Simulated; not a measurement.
## Band structure of Sb

```
Sb
1.0
     2.15060    1.24165    3.74400
    -2.15060    1.24165    3.74400
     0.00000   -2.48330    3.74400
Sb
2
Direct
  0.23364 0.23364 0.23364
  0.76636 0.76636 0.76636
```

Atom numbers follow the list: Sb1, Sb2.

The cell is a measured one (Crystallography Open Database entry 9009654); the temperature and pressure of the measurement aren't taken into account, and nothing was relaxed.

Spin–orbit coupling is left out, though it moves levels of the heavy atoms by tenths of an eV or more.

Computed with DFT, r2SCAN, all-electron LAPW, scalar-relativistic.

The runs use a Γ-centred 9×9×9 k mesh, Fermi–Dirac smearing of 0.05 eV, basis error target 0.5 meV/atom, no spin polarisation.

Points in fractions of the reciprocal vectors of this cell: Γ (0, 0, 0), T (0.5, 0.5, 0.5), H2 (0.76, 0.24, 0.5), H0 (0.5, -0.24, 0.24), L (0.5, 0, 0), S0 (0.37, -0.37, 0), S2 (0.63, 0, 0.37), F (0.5, 0, 0.5). The path runs Γ–T–H2–H0–L–Γ–S0–S2–F. Energies are in eV from the Fermi level; (×n) counts levels within 4 meV of each other, which need not be degenerate by symmetry.

Task: Metal or insulator at this level of theory?

Result: No gap opens: metallic or semimetallic.

Task: Tabulate bands 19 to 26, counted from the lowest band of the run, along the path.

Result: 
```json
{"k (1/Å)": "0.00", "point": "Γ", "band 19": "-13.46", "band 20": "-4.82", "band 21": "-2.36", "band 22": "-2.10", "band 23": "-2.10", "band 24": "2.12", "band 25": "2.75", "band 26": "2.75"}
{"k (1/Å)": "0.17", "point": "", "band 19": "-13.37", "band 20": "-5.50", "band 21": "-2.08", "band 22": "-2.08", "band 23": "-1.85", "band 24": "2.05", "band 25": "2.40", "band 26": "2.40"}
{"k (1/Å)": "0.34", "point": "", "band 19": "-13.08", "band 20": "-6.74", "band 21": "-2.00", "band 22": "-2.00", "band 23": "-1.11", "band 24": "1.64", "band 25": "1.64", "band 26": "1.87"}
{"k (1/Å)": "0.50", "point": "", "band 19": "-12.63", "band 20": "-7.99", "band 21": "-1.85", "band 22": "-1.85", "band 23": "-0.64", "band 24": "0.86", "band 25": "0.86", "band 26": "1.59"}
{"k (1/Å)": "0.67", "point": "", "band 19": "-12.11", "band 20": "-9.03", "band 21": "-1.67", "band 22": "-1.67", "band 23": "-0.42", "band 24": "0.24", "band 25": "0.24", "band 26": "1.31"}
{"k (1/Å)": "0.84", "point": "T", "band 19": "-11.81", "band 20": "-9.50", "band 21": "-1.56", "band 22": "-1.56", "band 23": "-0.36", "band 24": "-0.02", "band 25": "-0.02", "band 26": "1.19"}
{"k (1/Å)": "0.99", "point": "", "band 19": "-11.73", "band 20": "-9.45", "band 21": "-2.62", "band 22": "-2.05", "band 23": "-0.33", "band 24": "-0.07", "band 25": "0.98", "band 26": "2.09"}
{"k (1/Å)": "1.14", "point": "", "band 19": "-11.51", "band 20": "-9.32", "band 21": "-3.92", "band 22": "-3.09", "band 23": "-0.45", "band 24": "0.11", "band 25": "2.70", "band 26": "3.47"}
{"k (1/Å)": "1.29", "point": "", "band 19": "-11.16", "band 20": "-9.19", "band 21": "-4.91", "band 22": "-4.13", "band 23": "-0.51", "band 24": "0.35", "band 25": "4.22", "band 26": "4.44"}
{"k (1/Å)": "1.45", "point": "", "band 19": "-10.75", "band 20": "-9.22", "band 21": "-5.40", "band 22": "-4.94", "band 23": "-0.65", "band 24": "0.58", "band 25": "4.66", "band 26": "4.80"}
{"k (1/Å)": "1.60", "point": "H2", "band 19": "-10.35", "band 20": "-9.52", "band 21": "-5.40", "band 22": "-5.25", "band 23": "-0.91", "band 24": "0.70", "band 25": "4.84", "band 26": "4.91"}
{"k (1/Å)": "1.73", "point": "", "band 19": "-10.31", "band 20": "-9.60", "band 21": "-5.59", "band 22": "-4.74", "band 23": "-1.65", "band 24": "1.34", "band 25": "4.32", "band 26": "5.41"}
{"k (1/Å)": "1.87", "point": "", "band 19": "-10.35", "band 20": "-9.60", "band 21": "-5.71", "band 22": "-3.89", "band 23": "-2.76", "band 24": "2.47", "band 25": "3.73", "band 26": "4.48"}
{"k (1/Å)": "2.00", "point": "", "band 19": "-10.35", "band 20": "-9.60", "band 21": "-5.71", "band 22": "-3.89", "band 23": "-2.76", "band 24": "2.47", "band 25": "3.73", "band 26": "4.48"}
{"k (1/Å)": "2.14", "point": "", "band 19": "-10.31", "band 20": "-9.60", "band 21": "-5.59", "band 22": "-4.74", "band 23": "-1.65", "band 24": "1.34", "band 25": "4.32", "band 26": "5.41"}
{"k (1/Å)": "2.27", "point": "H0", "band 19": "-10.35", "band 20": "-9.52", "band 21": "-5.40", "band 22": "-5.25", "band 23": "-0.91", "band 24": "0.70", "band 25": "4.84", "band 26": "4.91"}
{"k (1/Å)": "2.41", "point": "", "band 19": "-10.12", "band 20": "-9.93", "band 21": "-5.38", "band 22": "-4.66", "band 23": "-1.23", "band 24": "0.65", "band 25": "4.89", "band 26": "5.17"}
{"k (1/Å)": "2.55", "point": "", "band 19": "-10.34", "band 20": "-10.05", "band 21": "-4.91", "band 22": "-3.77", "band 23": "-1.54", "band 24": "0.50", "band 25": "3.96", "band 26": "4.18"}
{"k (1/Å)": "2.69", "point": "", "band 19": "-10.67", "band 20": "-10.09", "band 21": "-4.05", "band 22": "-2.67", "band 23": "-1.80", "band 24": "0.33", "band 25": "2.31", "band 26": "2.93"}
{"k (1/Å)": "2.83", "point": "", "band 19": "-10.87", "band 20": "-10.15", "band 21": "-2.98", "band 22": "-1.97", "band 23": "-1.44", "band 24": "0.22", "band 25": "0.75", "band 26": "1.53"}
{"k (1/Å)": "2.97", "point": "L", "band 19": "-10.94", "band 20": "-10.18", "band 21": "-2.22", "band 22": "-2.08", "band 23": "-0.45", "band 24": "-0.11", "band 25": "0.27", "band 26": "0.39"}
{"k (1/Å)": "3.15", "point": "", "band 19": "-11.64", "band 20": "-9.30", "band 21": "-2.22", "band 22": "-2.14", "band 23": "-0.69", "band 24": "0.25", "band 25": "0.50", "band 26": "0.58"}
{"k (1/Å)": "3.33", "point": "", "band 19": "-12.42", "band 20": "-8.01", "band 21": "-2.25", "band 22": "-2.22", "band 23": "-0.99", "band 24": "0.92", "band 25": "1.07", "band 26": "1.08"}
{"k (1/Å)": "3.50", "point": "", "band 19": "-12.99", "band 20": "-6.64", "band 21": "-2.31", "band 22": "-2.18", "band 23": "-1.36", "band 24": "1.63", "band 25": "1.79", "band 26": "1.82"}
{"k (1/Å)": "3.68", "point": "", "band 19": "-13.34", "band 20": "-5.42", "band 21": "-2.32", "band 22": "-2.13", "band 23": "-1.83", "band 24": "2.07", "band 25": "2.46", "band 26": "2.47"}
{"k (1/Å)": "3.86", "point": "Γ", "band 19": "-13.46", "band 20": "-4.82", "band 21": "-2.36", "band 22": "-2.10", "band 23": "-2.10", "band 24": "2.12", "band 25": "2.75", "band 26": "2.75"}
{"k (1/Å)": "4.08", "point": "", "band 19": "-13.29", "band 20": "-5.61", "band 21": "-2.51", "band 22": "-2.08", "band 23": "-1.67", "band 24": "1.93", "band 25": "2.07", "band 26": "2.75"}
{"k (1/Å)": "4.29", "point": "", "band 19": "-12.77", "band 20": "-7.05", "band 21": "-3.28", "band 22": "-1.62", "band 23": "-1.17", "band 24": "0.83", "band 25": "0.99", "band 26": "3.19"}
{"k (1/Å)": "4.51", "point": "", "band 19": "-11.93", "band 20": "-8.43", "band 21": "-4.25", "band 22": "-1.64", "band 23": "-1.51", "band 24": "0.38", "band 25": "1.00", "band 26": "4.02"}
{"k (1/Å)": "4.72", "point": "", "band 19": "-10.82", "band 20": "-9.56", "band 21": "-5.13", "band 22": "-2.68", "band 23": "-2.33", "band 24": "1.44", "band 25": "2.02", "band 26": "5.09"}
{"k (1/Å)": "4.94", "point": "S0", "band 19": "-10.36", "band 20": "-9.60", "band 21": "-5.72", "band 22": "-3.52", "band 23": "-3.17", "band 24": "2.87", "band 25": "3.39", "band 26": "4.37"}
{"k (1/Å)": "5.06", "point": "", "band 19": "-10.26", "band 20": "-9.78", "band 21": "-5.59", "band 22": "-4.01", "band 23": "-2.36", "band 24": "1.89", "band 25": "3.92", "band 26": "4.81"}
{"k (1/Å)": "5.18", "point": "", "band 19": "-10.14", "band 20": "-9.95", "band 21": "-5.39", "band 22": "-4.47", "band 23": "-1.46", "band 24": "0.84", "band 25": "4.61", "band 26": "5.28"}
{"k (1/Å)": "5.29", "point": "", "band 19": "-10.14", "band 20": "-9.95", "band 21": "-5.39", "band 22": "-4.47", "band 23": "-1.46", "band 24": "0.84", "band 25": "4.61", "band 26": "5.28"}
{"k (1/Å)": "5.41", "point": "", "band 19": "-10.26", "band 20": "-9.78", "band 21": "-5.59", "band 22": "-4.01", "band 23": "-2.36", "band 24": "1.89", "band 25": "3.92", "band 26": "4.81"}
{"k (1/Å)": "5.53", "point": "S2", "band 19": "-10.36", "band 20": "-9.60", "band 21": "-5.72", "band 22": "-3.52", "band 23": "-3.17", "band 24": "2.87", "band 25": "3.39", "band 26": "4.37"}
{"k (1/Å)": "5.61", "point": "", "band 19": "-10.56", "band 20": "-9.20", "band 21": "-5.83", "band 22": "-3.73", "band 23": "-3.42", "band 24": "2.91", "band 25": "3.89", "band 26": "4.20"}
{"k (1/Å)": "5.68", "point": "", "band 19": "-10.72", "band 20": "-8.86", "band 21": "-5.88", "band 22": "-3.91", "band 23": "-3.65", "band 24": "2.47", "band 25": "4.36", "band 26": "4.63"}
{"k (1/Å)": "5.76", "point": "", "band 19": "-10.83", "band 20": "-8.59", "band 21": "-5.88", "band 22": "-4.03", "band 23": "-3.85", "band 24": "2.03", "band 25": "4.77", "band 26": "5.17"}
{"k (1/Å)": "5.83", "point": "", "band 19": "-10.90", "band 20": "-8.43", "band 21": "-5.85", "band 22": "-4.10", "band 23": "-3.99", "band 24": "1.74", "band 25": "5.05", "band 26": "5.63"}
{"k (1/Å)": "5.91", "point": "F", "band 19": "-10.92", "band 20": "-8.37", "band 21": "-5.83", "band 22": "-4.13", "band 23": "-4.04", "band 24": "1.64", "band 25": "5.15", "band 26": "5.81"}
```

Cost: the run behind this (2 atoms in its input) took 12 s of wall time on one thread of AMD EPYC 9R45 (Zen 5), with a peak memory of 0.6 GiB. The command was `dft run input.yaml --threads 1 --pin off --max-ram 2048MiB --backend cpu --events-out ev --progress --plain --runs-dir out`. The host was shared, and the program was a development build.
